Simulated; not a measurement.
## MgPd3 under changes of volume

One of the cells (15.245 Å³/atom); the others are scaled copies at fixed shape and fractional positions:

```
Pd Mg
1.0
     3.93603    0.00000    0.00000
     0.00000    3.93603    0.00000
     0.00000    0.00000    3.93603
Pd Mg
3 1
Direct
  0.50000 0.00000 0.50000
  0.50000 0.50000 0.00000
  0.00000 0.50000 0.50000
  0.00000 0.00000 0.00000
```

The cell comes from a database or a generator and needn't be the stable form of this composition.

- Program: an electronic-structure code
- Functional: PBE
- Potentials or basis: built-in PAW
- Cutoff: 420 eV (not typed: the program's choice for these potentials)
- k mesh: 7 × 7 × 7
- Occupations: fermi-dirac, width 0.05 eV
- Spin: no spin polarisation

```tsv
volume (Å³/atom)	energy over the lowest point (meV/atom)	pressure (GPa)
14.330	?	?
14.635	29.36	10.2
14.940	13.48	6.6
15.245	3.94	3.5
15.549	0.00	0.7
15.854	1.05	-1.7
16.159	6.53	-3.9
```

**Question.** What does the run at 14.330 Å³/atom give?

**Answer.** Energy over the lowest point 52.35 meV/atom; pressure 14.1 GPa.

Worked out: A Birch-Murnaghan fit of order 3 (a polynomial in V^(-2/3)) to the other rows has its minimum at 15.63 Å³/atom with B0 = V·E''(V) = 130 GPa and B' = 5.1. It gives 52.36 meV/atom at 14.330 Å³/atom, against the run's 52.35, and -dE/dV = 14.1 GPa, against 14.1.

Energies are extrapolated to zero smearing.

Cost: 7 timed runs behind this (PBE single point; inputs of 4 atoms) took 1.3 to 1.7 s of wall time each (median 1.4 s), on 2 threads of Arm Neoverse V1. Launch command: `dft run input.yaml --threads 2 --pin off --max-ram 5120MiB --backend cpu --events-out ev --progress --plain --runs-dir out`. The hosts were shared, and the program was a development build.
